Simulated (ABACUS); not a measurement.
# SrNbO3 (Pm-3m) in ABACUS: reference runs, part 2 of 2

ABACUS 3.10.1. Earlier steps stand in the parts before.

**3. Single point, PBEsol (atoms moved at random, drawn with an rms of 0.05 Å)**

Input file INPUT:

```
INPUT_PARAMETERS
suffix              SrNbO3
calculation         scf
basis_type          pw
pseudo_dir          ./
symmetry            1
dft_functional      pbesol
ecutwfc             84
pseudo_rcut         7
nspin               1
nbands              26
ks_solver           dav
smearing_method     fd
smearing_sigma      0.00367493
scf_thr             1e-08
scf_nmax            100
mixing_type         broyden
mixing_beta         0.7
cal_force           1
cal_stress          1
kpar                4
```

Input file STRU:

```
ATOMIC_SPECIES
Nb 92.9064 Nb.upf
Sr 87.6200 Sr.upf
O 15.9990 O.upf

LATTICE_CONSTANT
1.8897261246

LATTICE_VECTORS
4.0696897567 0.0000000000 0.0000000000
0.0000000000 4.0696897567 0.0000000000
0.0000000000 0.0000000000 4.0696897567

ATOMIC_POSITIONS
Direct

Nb
0.0
1
0.0008520000 -0.0093530000 0.0064920000 1 1 1

Sr
0.0
1
0.5007880000 0.5150940000 0.4951850000 1 1 1

O
0.0
3
0.5095340000 -0.0150360000 0.0044980000 1 1 1
-0.0057430000 -0.0021650000 0.5033190000 1 1 1
-0.0163400000 0.5006790000 -0.0113230000 1 1 1
```

Input file KPT:

```
K_POINTS
0
Gamma
7 7 7 0 0 0
```

Potentials or basis: PseudoDojo NC SR 0.4.1 PBEsol standard, plane waves.

Run with:

```console
> OMP_NUM_THREADS=1 mpirun -np 4 abacus > log
```

running log:

```text
ABACUS v3.10.1

               Atomic-orbital Based Ab-initio Computation at UStc

 ------------------------------------------------------------------------------------

 READING GENERAL INFORMATION
                           global_out_dir = OUT.SrNbO3/
                           global_in_card = INPUT
                               pseudo_dir = ./
                              orbital_dir =
                                    DSIZE = 4
                                    GSIZE = 1

 READING UNITCELL INFORMATION
                                    ntype = 3
                  lattice constant (Bohr) = 1.88973
              lattice constant (Angstrom) = 1

 READING ATOM TYPE 1
                               atom label = Nb
                      L=0, number of zeta = 1
                      L=1, number of zeta = 1
                      L=2, number of zeta = 1
             number of atom for this type = 1

 READING ATOM TYPE 2
                               atom label = Sr
                      L=0, number of zeta = 1
                      L=1, number of zeta = 1
                      L=2, number of zeta = 1
             number of atom for this type = 1

 READING ATOM TYPE 3
                               atom label = O
                      L=0, number of zeta = 1
                      L=1, number of zeta = 1
                      L=2, number of zeta = 1
             number of atom for this type = 3

                        TOTAL ATOM NUMBER = 5
DIRECT COORDINATES
    atom                   x                   y                   z     mag                  vx                  vy                  vz
taud_Nb1            0.0008520000        0.9906470000        0.0064920000  0.0000        0.0000000000        0.0000000000        0.0000000000
taud_Sr1            0.5007880000        0.5150940000        0.4951850000  0.0000        0.0000000000        0.0000000000        0.0000000000
taud_O1            0.5095340000        0.9849640000        0.0044980000  0.0000        0.0000000000        0.0000000000        0.0000000000
[... 257 lines left out ...]

 -------------------------------------------
 SELF-CONSISTENT
 -------------------------------------------
                                 init_chg = atomic

 PW ALGORITHM --------------- ION=   1  ELEC=   1--------------------------------

 Density error is 1.77328736428
                          Error Threshold = 0.01
----------------------------------------------------------
     Energy           Rydberg                 eV
----------------------------------------------------------
 E_KohnSham     -291.5814263527      -3967.1688293646
 E_Harris       -289.1011371552      -3933.4227635908
 E_Fermi        1.0331440240         14.0566455813
----------------------------------------------------------
[... 99 lines left out ...]
 Density error is 6.97360849127e-09
                          Error Threshold = 2.87126971264e-11
----------------------------------------------------------
     Energy           Rydberg                 eV
----------------------------------------------------------
 E_KohnSham     -292.3933358395      -3978.2154246447
 E_KS(sigma->0) -292.3929996256      -3978.2108502206
 E_Harris       -292.3932521573      -3978.2142860897
 E_band         -13.1120718308       -178.3988894840
 E_one_elec     -65.9067745598       -896.7076708141
 E_Hartree      56.4140762113        767.5528838795
 E_xc           -67.4114921511       -917.1804039367
 E_Ewald        -215.4884729122      -2931.8710849252
 E_entropy(-TS) -0.0006724277        -0.0091488482
 E_descf        0.0000000000         0.0000000000
 E_exx          0.0000000000         0.0000000000
 E_Fermi        0.9542277632         12.9829347691
----------------------------------------------------------

 charge density convergence is achieved
 final etot is -3978.2154246 eV
 EFERMI = 12.982934769 eV

 STATE ENERGY(eV) AND OCCUPATIONS    NSPIN == 1
 1/43 kpoint (Cartesian) = 0.0000 0.0000 0.0000 (5887 pws)
       1       -43.5336     0.00583090
       2       -23.2602     0.00583090
       3       -19.7553     0.00583090
       4       -19.7459     0.00583090
       5       -19.7425     0.00583090
       6       -7.24442     0.00583090
[... 158 lines left out ...]
      25        15.3949    1.30925e-23
      26        15.4393    5.38081e-24

[... levels at 37 further k points ...]

------------------------------------------------------------------------------------------
 TOTAL-FORCE (eV/Angstrom)
------------------------------------------------------------------------------------------
                       Nb1        -0.0347787316         0.6331161526        -0.5397665692
                       Sr1         0.0951738344        -0.1123689639         0.1197770075
                        O1        -0.8713143861         0.1628237514         0.0825280836
                        O2         0.3009816945        -0.0993327804        -0.0604767973
                        O3         0.5099375889        -0.5842381598         0.3979382754
------------------------------------------------------------------------------------------

----------------------------------------------------------------
 TOTAL-STRESS (KBAR)
----------------------------------------------------------------
       -65.5649946418        -0.7038527332        -0.1836872538
        -0.7038527332       -64.0127973241        -0.5550977069
        -0.1836872538        -0.5550977069       -67.5617211800
----------------------------------------------------------------
 TOTAL-PRESSURE: -65.713171 KBAR

 --------------------------------------------
 !FINAL_ETOT_IS -3978.2154246447016703 eV
 --------------------------------------------
```

What came out:

- Free energy: -3978.2154 eV
- Pressure: -6.6 GPa
- Largest force: 0.890 eV/Å
- Band gap on the k mesh: none (metal or under the smearing width)

Forces in eV/Å, atoms in the order of the input:
```
Nb  -0.035  0.633 -0.540
Sr   0.095 -0.112  0.120
O   -0.871  0.163  0.083
O    0.301 -0.099 -0.060
O    0.510 -0.584  0.398
```

Stress tensor (GPa, compression positive):
```
-6.56 -0.07 -0.02
-0.07 -6.40 -0.06
-0.02 -0.06 -6.76
```

Levels at points of the mesh, in eV from the Fermi level:
```csv
k point,band 17,band 18,band 19,band 20,band 21,band 22,band 23,band 24
"(0.00, 0.00, 0.00)",-4.51,-3.94,-3.89,-3.88,-1.08,-1.06,-0.98,1.58
```

Caveat: an odd number of electrons without spin polarisation forces a metal; a magnetic or distorted state may lie lower.
